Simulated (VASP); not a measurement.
Crystal: LiHPd.

```
Pd Li H
1.0
     2.77947    0.00000    0.00000
     0.00000    2.77947    0.00000
     0.00000    0.00000    3.90432
Pd Li H
1 1 1
Direct
  0.00000 0.00000 0.00000
  0.50000 0.50000 0.50000
  0.50000 0.50000 0.00000
```

The cell comes from a database or a generator and needn't be the stable form of this composition.

- Program: VASP 6.6.1
- Task: relaxation of cell and atoms
- Functional: PBE
- Dispersion: ULG
- Potentials or basis: VASP PAW PBE potentials, release 64 (Pd, Li_sv, H)
- Cutoff: 600 eV
- Occupations: gaussian, width 0.01 eV
- Spin: no spin polarisation
- Hubbard terms: Pd d U = 7 eV

At the start: pressure -5.4 GPa; volume 10.05 Å³/atom.

Problem. How do energy, volume and symmetry change on relaxing?

Solution. Over 4 steps the energy falls by 13.3 meV/atom and the volume is 9.39 Å³/atom (-6.6 %); space group P4/mmm (No. 123, to 0.05 Å).

The path:
```csv
step,energy change (eV),largest force (eV/Å),pressure (GPa),volume (Å³)
1,0.0000,0.0000,-5.44,30.16
2,-0.0369,0.0000,-1.73,28.70
3,-0.0400,0.0000,-0.12,28.20
4,-0.0400,0.0000,0.03,28.16
```

Final structure:
```
Pd Li H
1.0
     2.70378    0.00000    0.00000
     0.00000    2.70378    0.00000
     0.00000    0.00000    3.85255
Pd Li H
1 1 1
Direct
  0.00000 0.00000 0.00000
  0.50000 0.50000 0.50000
  0.50000 0.50000 0.00000
```

Caveat: the cutoff is under 1.25 times the usual one of these potentials, so pressure, stress and relaxed cells hold a basis-set (Pulay) error; atom-pairwise D2, TS and ULG terms overbind metals; U without spin polarisation on a metal has little footing; pairwise dispersion overbinds metals, which lowers pressure and volume; the U is typed as a test and isn't derived for this compound.

The VASP run behind this (3 atoms in its input) took 1.8 min of wall time on one MPI rank of Intel Xeon Platinum 8488C (Sapphire Rapids). Launch command: `mpirun -np 1 vasp_std > vasp.out`. The host was shared with other jobs, which can slow a run.
